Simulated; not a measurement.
Crystal: Sn2Ir.

```
Ir Sn
1.0
     0.00000    3.16900    3.16900
     3.16900    0.00000    3.16900
     3.16900    3.16900    0.00000
Ir Sn
1 2
Direct
  0.00000 0.00000 0.00000
  0.75000 0.75000 0.75000
  0.25000 0.25000 0.25000
```

Program: an electronic-structure code. Alike in all runs: task band structure; potentials or basis built-in PAW; cell as given; cutoff (eV) 420; smearing fermi-dirac 0.05 eV.

Order these runs on this cell by their pressure, lowest first.
A. level LDA; spin SOC, no magnetisation; k mesh 5 × 5 × 5
B. level RPBE; spin off; k mesh 7 × 7 × 7
C. level PBEsol; spin off; k mesh 7 × 7 × 7

A (-1.9 GPa), C (0.2 GPa), B (7.7 GPa).

Caveats: the PAW data sets come from PBE, with cores solved anew for the run's functional, which leaves a small shift of forces and pressure.

Runs at the PBE level aren't shown here.

Timing: 3 timed runs behind this (inputs of 3 atoms) took 5.5 to 64 s of wall time each, on one thread of Intel Xeon at 2.3 GHz. The hosts were shared, so the times are rough. The program was a development build.
